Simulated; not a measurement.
**Structures of ZrO2: which is lowest?**

Plane-wave DFT with scalar-relativistic PAW potentials, cutoff 420 eV, Γ-centred meshes chosen by cell and gap, Gaussian smearing with energies taken to zero width. Every cell was relaxed (cell and atoms) in a run of its own, within the symmetry of its start. Functional: PBE+D3(BJ).

Relaxed structures (starts from databases or built by putting these elements on another compound's sites):
A. P4_2/nmc, 6 atoms in the computed cell, a = 3.601 Å, c = 5.222 Å; sites (symmetry × multiplicity) Zr -4m2 × 2, O 2mm. × 4; start: database
B. P-3m1, 3 atoms in the computed cell, a = 3.263 Å, c = 4.600 Å; sites (symmetry × multiplicity) Zr -3m. × 1, O 3m. × 2; start: built
C. P2_1/c, 12 atoms in the computed cell, a = 5.148 Å, b = 5.233 Å, c = 5.321 Å, β = 99.4°; sites (symmetry × multiplicity) Zr 1 × 4, O 1 × 4 + 1 × 4; start: database
D. Fm-3m, 3 atoms in the computed cell, a = 5.087 Å; sites (symmetry × multiplicity) Zr m-3m × 4, O -43m × 8; start: database

**Question.** Rank them by energy. Could pressure change the order?

**Answer.**
| structure | group | E − E(lowest) (meV/atom) | V (Å³/atom) | gap on mesh (eV) |
| --- | --- | --- | --- | --- |
| C | P2_1/c | 0.0 | 11.78 | 3.64 |
| A | P4_2/nmc | 26.4 | 11.29 | 4.07 |
| D | Fm-3m | 53 | 10.97 | 3.36 |
| B | P-3m1 | 278 | 14.14 | 3.99 |

C is lowest, 26 meV/atom under A. A is denser by 0.50 Å³/atom, so pressure favours it: ΔE/ΔV, with ΔE in eV and 1 eV/Å³ = 160.2 GPa, gives about 9 GPa for equal enthalpy if both cells were rigid, a rough figure since the two compress differently. Other structures may lie lower than all of these, and vibrations aren't counted.

Time and hardware: 4 timed runs behind this (PBE+D3(BJ) cell relaxation; inputs of 3 to 12 atoms) needed 1.1 s to 4 min of wall time each, on 1 to 4 threads of various Arm Neoverse and Intel Xeon processors. Launch command of the longest: `dft run input.yaml --threads 4 --pin off --max-ram 10240MiB --backend cpu --events-out ev --progress --plain --runs-dir out`. The hosts were shared, and the program was a development build.
